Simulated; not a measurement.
**Ti: the effect of functional**

Ti:

```xyz
3
Lattice="4.5976 0.0000 0.0000 -2.2988 3.9817 0.0000 0.0000 0.0000 2.8450" Properties=species:S:1:pos:R:3 pbc="T T T"
Ti    2.2988    1.3272    1.4225
Ti    0.0000    2.6544    1.4225
Ti    0.0000    0.0000    0.0000
```

This isn't the form of Ti at room conditions, which is hcp.

The cell isn't the ideal one: volume scaled by 1.02.

Alike in all runs:

| Quantity | Value |
| --- | --- |
| Program | unnamed code |
| Task | single point |
| Potentials or basis | all-electron LAPW, scalar-relativistic |
| Basis error allowed | 0.002 eV/atom |
| k mesh | 7 × 7 × 9 |
| Occupations | fermi-dirac, width 0.05 eV |
| Spin | no spin polarisation |

One run gave: pressure -2.3 GPa. Which functional did it use?
A. r2SCAN
B. LDA
C. PBEsol

A.

```tsv
functional	cutoff	pressure (GPa)
LDA	238 eV (chosen from the basis error)	-9.9
PBEsol	238 eV (chosen from the basis error)	-5.8
r2SCAN	239 eV (chosen from the basis error)	-2.3
```

Wall-clock times with 3 atoms in the input: LDA single point, 8.2 s; PBEsol single point, 11 s; r2SCAN single point, 12 s. They ran on 2 threads of AMD EPYC 7R43 (Zen 3). The times give a sense of scale, and aren't a controlled comparison. The hosts were shared, so the times are rough. The program was a development build.
